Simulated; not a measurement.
ZrCu: convergence with smearing width

The system is ZrCu.

```
CELL_PARAMETERS angstrom
3.25266 0.00000 0.00000
0.00000 3.25266 0.00000
0.00000 0.00000 3.25266
ATOMIC_POSITIONS crystal
Zr 0.52742 0.49476 0.46470
Cu 0.00054 0.99428 0.98187
```

The cell comes from a database or a generator and needn't be the stable form of this composition.

The cell isn't the ideal one: atoms moved at random, drawn with an rms of 0.1 Å.

| Item | Value |
| --- | --- |
| Program | unnamed code |
| Task | convergence study |
| Functional | PBE |
| Potentials or basis | all-electron LAPW, scalar-relativistic |
| Cutoff | 241 eV (chosen from the basis error) |
| Basis error allowed | 0.001 eV/atom |
| k mesh | 5 × 5 × 5 |
| Occupations | fermi-dirac, width 0.3 eV |
| Spin | no spin polarisation |

These are the settings of the first run; the series varies smearing width, with any setting tied to it.

Hardware: 1 thread of Arm Neoverse V1 (shared host).

```
smearing width  energy less the tightest run, at zero smearing (meV/atom)  pressure (GPa)  largest force (eV/Å)  SCF cycles  CPU time (s)  peak memory (GiB)
        0.3 eV                                                     -34.38            3.41                 0.387          12            37               0.34
        0.2 eV                                                     -24.20            2.90                 0.373          12            37               0.34
       0.15 eV                                                     -17.52            2.73                 0.368          12            35               0.34
        0.1 eV                                                     -10.10            2.61                 0.363          11            33               0.34
       0.05 eV                                                      -3.17            2.48                 0.359          12            35               0.34
      0.025 eV                                                      -0.72            2.34                 0.361          12            35               0.34
       0.01 eV                                                       0.00            2.26                 0.352          13            37               0.34
```

Against the tightest run, the energy stays within 1 meV/atom from 0.025 eV on; the pressure stays within 0.1 GPa from 0.025 eV on. Not settled before the last step: the largest force (to 0.005 eV/Å). Narrower smearing needs a denser k mesh, so at a fixed mesh the narrowest width isn't the most accurate. The tightest run that finished is the yardstick and may itself not be fully converged.

Caveat, for the tightest run too: the k mesh is coarse (spacing up to 0.39 Å⁻¹), so the values aren't converged; the k mesh is thin for a metal, which can move the energy by tens of meV per atom.
